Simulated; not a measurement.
**GdSF (P4/nmm)**

Level of theory: PBE+U, U_eff = 8.0 eV (Dudarev form) on Gd f, fully localised double counting, collinear spin, scalar-relativistic, 420 eV, PAW set soft_2, 5×5×3 mesh, Gaussian smearing of 0.05 eV; plane-wave PAW code unnamed.

```
Gd S F
1.0
     3.82970    0.00000    0.00000
     0.00000    3.82970    0.00000
     0.00000    0.00000    6.85290
Gd S F
2 2 2
Direct
  0.50000 0.00000 0.22950
  0.00000 0.50000 0.77050
  0.50000 0.00000 0.64500
  0.00000 0.50000 0.35500
  0.00000 0.00000 0.00000
  0.50000 0.50000 0.00000
```

The structure is that of a cell as deposited in COD, unrelaxed.

Cell and atoms stay fixed. Atoms count from 1 in the text and from 0 in parts of the program's output.

Two runs on this cell converged from different starts. The ends of their outputs, energies left out (λ are the eigenvalues of a shell's occupation matrix):

Run A:

```
Magnetization: 4.0000 μB (33.0000 up, 29.0000 down)
Absolute magnetization: 11.0278 μB (∫|ρ↑−ρ↓|, with the PAW one-centre terms)
Per-site moments (μB) at R_I (Å): [(6.93065, 1.02215), (-2.97159, 1.02215), (0.00483, 1.17204), (-0.03803, 1.17204), (-0.00369, 1.02215), (-0.00369, 1.02215)]
--- Magnetisation constraints (ε_frz = 1.0e-4 eV) ---
  site  kind      target   achieved (μB)  |Δ|max (μB)  g (eV/μB)  λ_eff  esc  ok  flags
  0     per_site  +6.9300  +6.9306        6.47e-4      +0.00e0    0.000  0    —   released
  1     per_site  -2.7700  -2.9716        2.02e-1       0.00e0    0.000  0    —   released
Fermi energy:    11.742270 eV
--- Forces (eV/Å), atoms counted from 1 ---
  atom   1  Gd     0.00000000     0.00000000     0.10737965
  atom   2  Gd     0.00000000     0.00000000    -0.12871797
  atom   3  S      0.00000000     0.00000000    -0.01046108
  atom   4  S      0.00000000     0.00000000     0.05425378
  atom   5  F      0.00000000     0.00000000    -0.01122964
  atom   6  F      0.00000000     0.00000000    -0.01122964
--- Stress (GPa, compression-positive) ---
        2.481342       0.000000       0.000000
        0.000000       2.481342       0.000000
        0.000000       0.000000       2.983628
  P = ⅓ Tr σ = 2.6488 GPa (26.488 kbar)
--- Löwdin populations: 6 sites ---
  site symbol       q [e]    m [muB]
     0     Gd     17.1367     7.0779
     1     Gd     17.1471    -3.0324
     2      S      6.3654     0.0064
     3      S      6.3688    -0.0479
     4      F      7.4287    -0.0034
     5      F      7.4287    -0.0034
--- Occupation matrices: 2 shells (run DFT+U table (all-electron-ortho-atomic); ε = 7.43e-3) ---
  Gd0 f_4F up     Tr n = 6.9974  λ = 1.000 1.000 1.000 1.000 1.000 1.000 1.000
  Gd0 f_4F dn     Tr n = 0.0275  λ = 0.002 0.002 0.004 0.004 0.005 0.005 0.006
  Gd1 f_4F up     Tr n = 2.0270  λ = 0.005 0.005 0.005 0.005 0.007 1.000 1.000
  Gd1 f_4F dn     Tr n = 5.0101  λ = 0.006 0.006 1.000 1.000 1.000 1.000 1.000
```

Run B:

```
Magnetization: 14.0000 μB (38.0000 up, 24.0000 down)
Absolute magnetization: 14.3152 μB (∫|ρ↑−ρ↓|, with the PAW one-centre terms)
Per-site moments (μB) at R_I (Å): [(6.93010, 1.02215), (6.93010, 1.02215), (-0.05897, 1.17204), (-0.05897, 1.17204), (-0.00950, 1.02215), (-0.00950, 1.02215)]
Fermi energy:    11.689432 eV
--- Forces (eV/Å), atoms counted from 1 ---
  atom   1  Gd     0.00000000     0.00000000     0.11393591
  atom   2  Gd     0.00000000     0.00000000    -0.11393591
  atom   3  S      0.00000000     0.00000000    -0.03779104
  atom   4  S      0.00000000     0.00000000     0.03779104
  atom   5  F      0.00000000     0.00000000     0.00000000
  atom   6  F      0.00000000     0.00000000     0.00000000
--- Stress (GPa, compression-positive) ---
        2.696869       0.000000       0.000000
        0.000000       2.696869       0.000000
        0.000000       0.000000       3.143436
  P = ⅓ Tr σ = 2.8457 GPa (28.457 kbar)
--- Löwdin populations: 6 sites ---
  site symbol       q [e]    m [muB]
     0     Gd     17.1372     7.0758
     1     Gd     17.1372     7.0758
     2      S      6.3697    -0.0721
     3      S      6.3697    -0.0721
     4      F      7.4296    -0.0086
     5      F      7.4296    -0.0086
--- Occupation matrices: 2 shells (run DFT+U table (all-electron-ortho-atomic); ε = 9.38e-5) ---
  Gd0 f_4F up     Tr n = 6.9974  λ = 1.000 1.000 1.000 1.000 1.000 1.000 1.000
  Gd0 f_4F dn     Tr n = 0.0276  λ = 0.002 0.002 0.004 0.004 0.005 0.005 0.006
  Gd1 f_4F up     Tr n = 6.9974  λ = 1.000 1.000 1.000 1.000 1.000 1.000 1.000
  Gd1 f_4F dn     Tr n = 0.0276  λ = 0.002 0.002 0.004 0.004 0.005 0.005 0.006
```

Q: Which run lies higher in energy, by how much, and why?

A: Run A, by 799.9 meV/atom. Run A has a gap of 1.22 eV and a whole-number cell moment of 4 μB, as a collinear insulator must have; run B has a gap of 0.99 eV and a whole-number cell moment of 14 μB, as a collinear insulator must have. Run A kept 8 symmetry operations, run B 16. On Gd2, N↑ − N↓ is 2.98 in size in run A against 6.97 in run B: with fewer parallel spins, run A lacks part of the exchange energy behind Hund's first rule. They differ in magnetic order (signs of the magnetic ions' moments, up to an overall flip, ++ in run B, +− in run A) and in their orbitals (elements of the occupation matrices differ by up to 1.00). A third run (antiferromagnetic site moments held at Gd1 6.93; Gd2 -6.93 μB at first, then free) has the order of run A and the orbitals of run B (matrices equal within 0.01); it lies 0.2 meV/atom higher than run B, and run A lies 799.7 meV/atom higher than it. So of the 799.9 meV/atom the spin state and orbitals give 799.7 and the order of the moments 0.2 (within the error): the difference is almost all the shell's spin state. With J = 0 the Hubbard energy is (U/2) Σ λ(1 − λ), a penalty on fractional natural occupations. The sums Σ λ(1 − λ) over the cell's shells are 0.06 for run B and 0.07 for run A, which at U/2 = 4.00 eV give 0.24 and 0.29 eV per cell. The two differ by 0.05 eV, within U times the program's tolerance on the occupations (0.007), so the Hubbard term itself makes little of the difference of 4.80 eV per cell, though U shapes both states.

In the lower state the fixed cell carries a pressure of 2.8 GPa (the cell is smaller than this level of theory would relax to) and forces up to 0.11 eV/Å; relaxing would change energies and could change the order of close states.

Run A started from: ferrimagnetic site moments held at Gd1 6.93; Gd2 -2.77 μB at first, then free, moments Gd1 6.93; Gd2 -2.77 μB. Run B started from: ferromagnetic start, free, symmetry kept, no search, moments Gd1 7.00; Gd2 7.00 μB. At this level the cell was started in 16 ways, of which 2 didn't converge. Run B holds the lowest state found for this cell, which doesn't make it the ground state. Spin–orbit coupling is left out. U wasn't fitted or computed for this material, so the results show what this U gives and needn't match the real solid. Gaps are Kohn–Sham gaps over the k-mesh alone and may be smaller between its points.

Time and hardware: 14 timed runs behind this (inputs of 6 atoms) took 4.9 to 18 s of wall time each (median 7.9 s), on 4 threads of Arm Neoverse V1. Launch command: `dft run input.yaml --threads 4 --pin off --max-ram 6144MiB --backend cpu --events-out ev --progress --plain --runs-dir out`. The hosts were shared, so the times are rough. The program was a development build.
